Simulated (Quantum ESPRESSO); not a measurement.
A run of Quantum ESPRESSO 7.5:

The input pw.in:

```
&CONTROL
  calculation = 'scf'
  prefix = 'pwscf'
  outdir = './tmp'
  pseudo_dir = './pseudo'
  tprnfor = .true.
  tstress = .true.
  disk_io = 'low'
/
&SYSTEM
  ibrav = 0
  A = 2.538121
  nat = 2
  ntyp = 2
  ecutwfc = 84
  nbnd = 10
  occupations = 'smearing'
  smearing = 'mv'
  degauss = 0.01469973
/
&ELECTRONS
  conv_thr = 4d-10
  electron_maxstep = 120
  mixing_beta = 0.5
/
ATOMIC_SPECIES
O     15.9990 O.upf
Li     6.9400 Li.upf
CELL_PARAMETERS alat
   1.0000000000    0.0000000000    0.0000000000
   0.0000000000    1.0000000000    0.0000000000
   0.0000000000    0.0000000000    1.0000000000
ATOMIC_POSITIONS alat
O      0.0000000000    0.0000000000    0.0000000000
Li     0.5000000000    0.5000000000    0.5000000000
K_POINTS automatic
10 10 10 0 0 0
```

The input scf2.in:

```
&CONTROL
  calculation = 'scf'
  prefix = 'pwscf'
  outdir = './tmp'
  pseudo_dir = './pseudo'
  tprnfor = .true.
  tstress = .true.
  disk_io = 'low'
/
&SYSTEM
  ibrav = 0
  A = 2.538121
  nat = 2
  ntyp = 2
  ecutwfc = 84
  nbnd = 10
  occupations = 'smearing'
  smearing = 'mv'
  degauss = 0.01469973
/
&ELECTRONS
  conv_thr = 1d-13
  electron_maxstep = 120
  mixing_beta = 0.5
  startingpot = 'file'
  startingwfc = 'file'
/
ATOMIC_SPECIES
O     15.9990 O.upf
Li     6.9400 Li.upf
CELL_PARAMETERS alat
   1.0000000000    0.0000000000    0.0000000000
   0.0000000000    1.0000000000    0.0000000000
   0.0000000000    0.0000000000    1.0000000000
ATOMIC_POSITIONS alat
O      0.0000000000    0.0000000000    0.0000000000
Li     0.5000000000    0.5000000000    0.5000000000
K_POINTS automatic
10 10 10 0 0 0
```

File ph.in:

```
phonons of LiO
&INPUTPH
  prefix = 'pwscf'
  outdir = './tmp'
  tr2_ph = 1d-16
  fildyn = 'dyn'
  niter_ph = 60
  alpha_mix(1) = 0.4
/
0.5000000000 0.5000000000 0.0000000000
```

Potentials or basis: PseudoDojo 0.4.1 SR LDA standard.

Launch:

```sh
$ OMP_NUM_THREADS=1 pw.x -in pw.in > pw.out
$ OMP_NUM_THREADS=1 pw.x -in scf2.in > scf2.out
$ OMP_NUM_THREADS=1 ph.x -in ph.in > ph.out
```

Hardware: 1 thread of Intel(R) Xeon(R) 6975P-C (Granite Rapids), with other jobs on the host.

Q: How long does it take, and how much memory?

A: Wall time 2.9 min on 1 thread of Intel(R) Xeon(R) 6975P-C (Granite Rapids), with other jobs on the host, peak memory 0.09 GiB. Counts: scf iterations 11, k pools 1, bands 10, k points 56, g dense 11459.
